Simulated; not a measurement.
# ScCuS2, relaxed

Wanted: the geometry at rest of ScCuS2 (a crystal from a database, its volume scaled a little), relaxing cell and atoms, and its electronic structure there.

All numbers below are computed with an electronic-structure code (DFT, r2SCAN, with U_eff = 4.87 eV on Cu d, no spin polarisation, plane waves, PAW).

## Step 1: The cell

The structure is trigonal, space group P3m1 (No. 156). Conventional cell: a = 3.723 Å, b = 3.723 Å, c = 6.082 Å, α = 90.00°, β = 90.00°, γ = 120.00°. S (site symmetry 3m) has 1 Cu at 2.21 Å and 3 Sc at 2.54 to 2.55 Å as nearest neighbours. S (site symmetry 3m) is surrounded by 3 Cu at 2.36 Å and 3 Sc at 2.65 Å. Around Cu (site symmetry 3m) lie 4 S at 2.21 to 2.36 Å. Sc (site symmetry 3m) is surrounded by 6 S at 2.54 to 2.65 Å.

Structure file:

```
CELL_PARAMETERS angstrom
3.72333 0.00000 0.00000
-3.72333 6.44899 0.00000
0.00000 0.00000 6.08172
ATOMIC_POSITIONS crystal
S 0.33330 0.33335 0.77600
S 0.33330 0.83335 0.77600
S 0.66670 0.16665 0.25420
S 0.66670 0.66665 0.25420
Cu 0.33330 0.33335 0.41260
Cu 0.33330 0.83335 0.41260
Sc 0.00000 0.00000 0.00000
Sc 0.00000 0.50000 0.00000
```

It starts from an earlier solution of the starting cell (checkpoint.read).

## Step 2: Relaxing

Contents of input.yaml:

```yaml
crystal:
  lattice:
    - [3.7233304, 0.0, 0.0]
    - [-3.7233304, 6.44899215, 0.0]
    - [0.0, 0.0, 6.08171557]
  atoms:
    - { symbol: S, position: [0.3333, 0.33335, 0.776] }
    - { symbol: S, position: [0.3333, 0.83335, 0.776] }
    - { symbol: S, position: [0.6667, 0.16665, 0.2542] }
    - { symbol: S, position: [0.6667, 0.66665, 0.2542] }
    - { symbol: Cu, position: [0.3333, 0.33335, 0.4126] }
    - { symbol: Cu, position: [0.3333, 0.83335, 0.4126] }
    - { symbol: Sc, position: [0.0, 0.0, 0.0] }
    - { symbol: Sc, position: [0.0, 0.5, 0.0] }
  symmetry: { tolerance: 0.0003 }
kpoints:
  mp_grid: { grid: [6, 3, 3], shift: [0, 0, 0] }
magnetization:
  spin_polarized: false
scf:
  occupations: { method: cold, width: 0.0442 }
  lower_state_search: "off"
hamiltonian:
  pseudopotentials: { kind: paw }
  xc: r2scan
  hubbard: { projectors: atomic, sites: [{ species: Cu, l: d, u_eff: 4.87 }] }
basis:
  ecutwfc: 500
  fft_grid_basis: typed
relax:
  max_steps: 80
  cell: { p_target: 0.0 }
  f_tol: 0.03
output:
  forces: true
  stress: true
  eigenvalues: true
  bader: true
  populations: true
  elf: true
  write_potential: true
  volumetric_format: npy
  dos:
    e_range: [-12, 8]
    de: 0.05
    projected: { site_lists: { Cu: [Cu], S: [S], Sc: [Sc] } }
checkpoint:
  read: saved_state
```

The run is started by

```sh
dft run input.yaml --threads 2 --pin off --max-ram 3584MiB --backend cpu --events-out ev --progress --plain --runs-dir out
```

Q: Predict the outcome of this session. Wanted: moves; energy gained; largest move; cell; volume; pressure at the end; gap; least direct gap; Bader charges.

**Answer**, as computed:

| quantity | value |
| --- | --- |
| moves | 4 |
| energy gained | 2.6 meV/atom |
| largest move | 0.04 Å (Cu) |
| space group (0.01 Å), before / after | P3m1 / P3m1 |
| cell | a = 3.742 Å, b = 7.485 Å, c = 6.046 Å, α = 90.00°, β = 90.00°, γ = 120.00° |
| volume | 18.33 Å³/atom (+0.4 %) |
| pressure at the end | 0.00 GPa |
| gap (mesh) | 1.54 eV, indirect |
| least direct gap | 1.71 eV |
| Bader charges | S -1.18, Cu +0.50, Sc +1.86 e |

The volume grew by 0.4 %, and the largest move of an atom is 0.04 Å apart from the change of the cell; the energy fell by 2.6 meV per atom. The run held to 4 symmetry operations, so a lower structure without them is not ruled out. The levels show a gap of 1.54 eV, with the least direct gap at 1.71 eV; within 0.7 eV of the edges the states project mainly on S p (66 %) and Cu d (26 %) below and Sc d (82 %) above. By Bader's partition Sc gives up most (+1.86 e) and S takes most (-1.18 e).

Timing: the run behind this (8 atoms in its input) took 3.1 min (wall time) on 2 threads (processor not recorded). The program was a development build.
